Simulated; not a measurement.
# Si: the effect of functional

Crystal: Si.

```xyz
2
Lattice="-2.4026 2.4026 1.3468 2.4026 -2.4026 1.3468 2.4026 2.4026 -1.3468" Properties=species:S:1:pos:R:3 pbc="T T T"
Si    0.0000    0.0000    1.3468
Si    2.4026    0.0000    0.6734
```

This isn't the form of Si at room conditions, which is diamond.

The cell isn't the ideal one: volume scaled by 1.04.

Alike in all runs:

| Item | Value |
| --- | --- |
| Program | unnamed code |
| Task | single point |
| Potentials or basis | built-in PAW |
| k mesh | 11 × 11 × 11 |
| Occupations | fermi-dirac, width 0.05 eV |
| Spin | no spin polarisation |

| functional | cutoff | pressure (GPa) |
| --- | --- | --- |
| LDA | 420 eV (not typed: the program's choice for these potentials) | -4.9 |
| PBEsol | 420 eV (not typed: the program's choice for these potentials) | -3.6 |
| r2SCAN | 500 eV (not typed: the program's choice for these potentials) | ? |

Task: What does the run with functional r2SCAN give?

Result: Pressure -2.0 GPa.

Caveats: the PAW data sets come from PBE, with cores solved anew for the run's functional, which leaves a small shift of forces and pressure.

Wall times with 2 atoms in the input: LDA single point, 2.5 s; PBEsol single point, 2.8 s; r2SCAN single point, 6.2 s. They ran on 2 threads of Intel Xeon at 2.5 GHz (Skylake/Cascade Lake). Each time covers all that its run computed. The hosts were shared, so the times are rough. The program was a development build.
